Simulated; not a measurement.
Spin-resolved density of states of GdTl (Pm-3m)

Geometry: a structure from the Materials Project; nothing is relaxed.

Settings: PBE, 8×8×8 k mesh, Fermi–Dirac smearing of 0.08 eV. LAPW is all-electron LAPW. Site moments are integrated in spheres about the atoms. DFT+U (Dudarev's form): U = 4.0 eV on Gd f.

The input and its command:

```yaml
crystal:
  lattice:
    - [3.81356485, 0.0, 0.0]
    - [0.0, 3.81356485, 0.0]
    - [0.0, 0.0, 3.81356485]
  atoms:
    - { symbol: Gd, position: [0.0, 0.0, 0.0], spin: 7.0 }
    - { symbol: Tl, position: [0.5, 0.5, 0.5] }
magnetization:
  spin_polarized: true
kpoints:
  mp_grid: { grid: [8, 8, 8] }
scf:
  occupations: { method: fermi_dirac, width: 0.08 }
hamiltonian:
  xc: pbe
  pseudopotentials: { kind: all_electron, lapw: { basis_error: 0.001 } }
  hubbard: { sites: [{ species: Gd, l: f, u_eff: 4 }] }
output:
  forces: true
  stress: true
  eigenvalues: true
  hubbard: { sites: [{ species: Gd, l: f }] }
  populations: true
  dos: { projected: true, de: 0.1, e_range: [-10, 8] }
```

Command: `dft run input.yaml --threads 1 --pin off --max-ram 3072MiB --backend cpu --events-out ev --progress --plain --runs-dir out`

Give the density of states by spin, smoothed by a Gaussian of 0.15 eV.


```tsv
E − E_F (eV)	majority (states/eV/cell)	minority (states/eV/cell)
-7.00	0.58	0.51
-6.60	0.74	0.79
-6.20	0.32	0.37
-5.80	0.13	0.14
-5.40	0.06	0.06
-5.00	0.02	0.01
-4.60	0.00	0.00
-4.20	0.02	0.00
-3.80	0.09	0.01
-3.40	0.18	0.08
-3.00	0.29	0.17
-2.60	0.62	0.29
-2.20	0.96	0.70
-1.80	0.57	0.94
-1.40	0.62	0.56
-1.00	0.93	0.60
-0.60	0.82	0.61
-0.20	0.44	0.59
0.20	1.67	0.72
0.60	0.84	0.75
1.00	1.14	2.02
1.40	0.59	6.12
1.80	0.80	10.70
2.20	1.28	1.55
2.60	0.83	0.52
3.00	0.76	1.20
3.40	0.98	1.10
3.80	0.67	0.82
4.20	0.92	0.77
```
Site moments (μB): Gd1 7.35, Tl2 -0.02. Cell moment 7.46 μB.

Löwdin populations of d and f shells (filled inner shells left out):

```json
{"shell": "Gd1 5d", "up": "1.35", "down": "0.83"}
{"shell": "Gd1 4f", "up": "7.00", "down": "0.03"}
```

Further occupied bands lie below the window, the nearest with its top at -7.6 eV.

Spin–orbit coupling is left out although heavy atoms are present. With open f shells a run can end in a state that isn't the lowest. None of this fixes the real material's magnetic order: only patterns that fit the cell were computed, at zero temperature, with a functional that can overstate moments.

The run behind this (2 atoms in its input) took 47 s on one thread of Arm Neoverse V2, with a peak memory of 0.54 GiB. The host was shared with other jobs. The program was a development build.
